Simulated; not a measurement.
CaPd5: how the free axis answers a strain

CaPd5, P6/mmm, a = 5.260 Å, c = 4.381 Å. The structure is a COD entry; whether it is the stable form wasn't checked. The program: PBEsol, PAW, 420 eV, Γ-centred 12×12×8 mesh on 6 atoms, Gaussian smearing 0.10 eV; no spin polarisation. Series: uniaxial strain along c, with a, b and atoms relaxed; x is the strain in per cent. y is the change of a in per cent of 5.260 Å.

| x (%) | y (%) |
| --- | --- |
| -3.0 | ? |
| -1.5 | 0.51 |
| 0.0 | 0.00 |
| 1.5 | -0.47 |
| 3.0 | -0.90 |

**Question.** Fit y = c1 x + c2 x² to the other rows, say what c1 measures, and predict the missing y.

**Answer.** Least squares on the rows shown. y = −0.3267 x + 0.008889 x². So −c1 = 0.327 is Poisson's ratio for this pair of axes. At x = -3.0 the fit asked for gives 1.06 %. The run gave 1.07 %, so the fit is 0.01 % too low, a small miss on the scale of the series. The form still works here, 33 % of the fitted range beyond its end.

2 further runs of this set didn't finish or converge.

Wall times with 6 atoms in the input, where recorded: PBEsol single point, 29 s; PBEsol cell relaxation (4 runs), 4.5 to 4.9 min each. They ran on one thread of Arm Neoverse V2. The times give a sense of scale, and aren't a controlled comparison. The hosts were shared, so the times are rough. The program was a development build.
